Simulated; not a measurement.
Crystal: CuO.

```xyz
2
Lattice="0.0000 2.1166 2.1166 2.1166 0.0000 2.1166 2.1166 2.1166 0.0000" Properties=species:S:1:pos:R:3 pbc="T T T"
Cu    1.9814    1.9843    0.1219
O     2.2518    2.2488    1.9946
```

The cell comes from a database or a generator and needn't be the stable form of this composition.

Base run:

```yaml
Program: an electronic-structure code
Functional: PBEsol
Potentials_or_basis: built-in PAW
Cutoff: 420 eV
Density_cutoff: 1680 eV
k_mesh: 11 × 11 × 11
Occupations: fermi-dirac, width 0.05 eV
Spin: no spin polarisation
Hubbard_terms: Cu d U = 4.5 eV
```

Its results: band gap on the k mesh none (metal or under the smearing width); pressure 11.3 GPa; largest force 1.069 eV/Å.

Task: After a change of settings the same cell gave: band gap on the k mesh none (metal or under the smearing width); pressure 13.1 GPa; largest force 1.135 eV/Å. Which change was it?
A. functional from PBEsol to LDA; hubbard terms from Cu d U = 4.5 eV to Cu d U = 5.3 eV
B. hubbard terms from Cu d U = 4.5 eV to Cu d U = 5.3 eV
C. functional from PBEsol to LDA
D. functional from PBEsol to r2SCAN; cutoff from 420 eV to 500 eV; density cutoff from 1680 eV to 2000 eV

Result: D.

Caveats: an odd number of electrons without spin polarisation forces a metal; a magnetic or distorted state may lie lower; the run has no spin polarisation; U without spin polarisation on a metal has little footing; the PAW data sets come from PBE, with cores solved anew for the run's functional, which leaves a small shift of forces and pressure.

Not every run made on this cell is shown here.

Time and hardware: 9 timed runs behind this (inputs of 2 atoms) took 19 to 41 s of wall time each (median 25 s), on 2 threads of Arm Neoverse V1 or Arm Neoverse V2. Of these: PBEsol band structure, 19 s; PBEsol+U band structure (2 runs), 19 to 25 s each; LDA+U band structure (2 runs), 23 to 25 s each; r2SCAN band structure, 29 s; r2SCAN+U band structure, 41 s. Each time covers all that its run computed. The hosts were shared, and the program was a development build.
